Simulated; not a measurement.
## CdTe

```
Cd Te
1.0
     4.62467    0.00000    0.00000
    -2.31233    4.00508    0.00000
     0.00000    0.00000   10.49998
Cd Te
3 3
Direct
  0.00000 0.49363 0.66667
  0.50637 0.50637 0.00000
  0.49363 0.00000 0.33333
  0.00000 0.49712 0.16667
  0.50288 0.50288 0.50000
  0.49712 0.00000 0.83333
```

Atom numbers follow the list: Cd1, Cd2, Cd3, Te4, Te5, Te6.

The cell is the one relaxed in the Materials Project (mp-1492), not relaxed further here; entries there can be hypothetical.

No spin–orbit coupling, which matters for the heavy atoms here.

Methods: DFT, PBE, all-electron LAPW, scalar-relativistic; DFT, PBE, PAW with the program's default frozen-core files, scalar-relativistic.

For LAPW: a Γ-centred 9×9×4 k mesh, Fermi–Dirac smearing of 0.03 eV, basis error target 0.5 meV/atom, no spin polarisation. PAW takes a cutoff of 420 eV at this cell. The runs share mesh, smearing and spin set-up. Values come from LAPW unless marked.

```yaml
Density_of_states_at_the_Fermi_level_0.2_eV_bin: 0.02 states/eV per cell
Volume_per_atom: 32.41 Å³
```

Problem. Löwdin charges (with 0.62 e of the cell spilling out of the atomic basis, so their sizes and signs hang on that basis): what does the calculation give?

Solution. Cd1 1.10, Te4 -0.90 e.

Problem. Band gap: what does the calculation give?

Solution. None at this level of theory (metallic, semimetallic, or a small gap that the functional closes).

Problem. Give the computed value. Bader charges (from the PAW run).

Solution. Cd1 +0.53, Te4 -0.53 e.

Problem. Pressure at this cell: what does the calculation give?

Solution. -0.18 GPa.

Of two timed runs behind this (inputs of 6 atoms), the shorter needed 54 s of wall time and the longer 2.6 min, on 2 threads of Intel Xeon Platinum 8488C (Sapphire Rapids). Launch command: `dft run input.yaml --threads 2 --pin off --max-ram 6144MiB --backend cpu --events-out ev --progress --plain --runs-dir out`. The hosts were shared with other jobs. The program was a development build.
